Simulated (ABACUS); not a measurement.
The system is SiO2.

```
Si O
1.0
     3.97557    2.29530    2.61654
    -3.97557    2.29530    2.61654
     0.00000   -4.59060    2.61654
Si O
3 6
Cartesian
  -0.8574 -1.4851 3.9248
  -0.8574 1.4851 3.9248
  1.7148 0.0000 3.9248
  -1.3237 2.2953 2.6165
  2.6496 -0.0013 2.6165
  -1.3259 -2.2940 2.6165
  0.7574 1.3118 3.9248
  0.7574 -1.3118 3.9248
  -1.5148 0.0000 3.9248
```

The cell comes from a database or a generator and needn't be the stable form of this composition.

* Program: ABACUS 3.10.1
* Task: relaxation of cell and atoms
* Functional: AM05
* Potentials or basis: SG15 ONCV 1.2 PBE
* Cutoff: 1361 eV
* Density cutoff: 5442 eV
* Basis: DZP LCAO (the cutoffs set its grid)
* k mesh: 4 × 4 × 4
* Occupations: fermi-dirac, width 0.05 eV
* Spin: no spin polarisation

At the start: pressure 10.4 GPa; volume 15.92 Å³/atom.

How do energy, volume and symmetry change on relaxing?

Over 21 steps the energy falls by 41.1 meV/atom and the volume is 16.66 Å³/atom (+4.6 %); space group R32 (No. 155, to 0.05 Å).

Step by step:
```csv
step,energy change (eV),largest force (eV/Å),pressure (GPa),volume (Å³)
1,0.0000,1.3561,10.37,143.26
2,0.3787,1.4382,-11.69,166.55
3,-0.3591,0.0766,-0.55,152.22
4,-0.3591,0.0766,-0.55,152.22
5,-0.3620,0.2043,0.24,151.05
6,-0.3623,0.1436,0.04,151.34
7,-0.3649,0.1315,0.26,150.68
8,-0.3649,0.1129,0.24,150.72
9,-0.3667,0.0704,-0.22,150.77
10,-0.3667,0.0746,-0.24,150.78
11,-0.3677,0.0622,-0.22,150.62
12,-0.3688,0.0361,-0.17,150.28
13,-0.3693,0.0418,0.00,150.13
14,-0.3694,0.0492,0.09,150.06
15,-0.3697,0.0168,0.02,150.11
16,-0.3698,0.0397,-0.05,150.17
17,-0.3699,0.0205,-0.07,150.17
18,-0.3700,0.0241,-0.10,150.17
19,-0.3701,0.0238,-0.07,150.10
20,-0.3702,0.0228,0.02,149.90
21,-0.3702,0.0188,-0.02,149.90
```

Final structure:
```yaml
crystal:
  lattice:
    - [4.03381, 2.32892, 2.65935]
    - [-4.03381, 2.32892, 2.65935]
    - [0.00000, -4.65784, 2.65935]
  atoms:
    - { symbol: Si, position: [0.28462, 0.50000, 0.71538] }
    - { symbol: Si, position: [0.50000, 0.71538, 0.28462] }
    - { symbol: Si, position: [0.71538, 0.28462, 0.50000] }
    - { symbol: O, position: [0.32707, 0.67293, 0.00000] }
    - { symbol: O, position: [0.67293, 0.00000, 0.32707] }
    - { symbol: O, position: [0.00000, 0.32707, 0.67293] }
    - { symbol: O, position: [0.69577, 0.50000, 0.30423] }
    - { symbol: O, position: [0.50000, 0.30423, 0.69577] }
    - { symbol: O, position: [0.30423, 0.69577, 0.50000] }
```

Caveat: the atomic orbitals were generated for these runs and aren't a published set; the potentials were made for another functional, which shifts forces and pressure; the basis of atomic orbitals isn't converged, which shifts pressures, moduli and gaps.

The AM05 cell relaxation behind this (9 atoms in its input) took 99 s (wall time) on 4 MPI ranks of Intel Xeon Platinum 8488C (Sapphire Rapids). Launch command: `OMP_NUM_THREADS=1 mpirun -np 4 abacus > log`. The host was shared, so the time is rough.
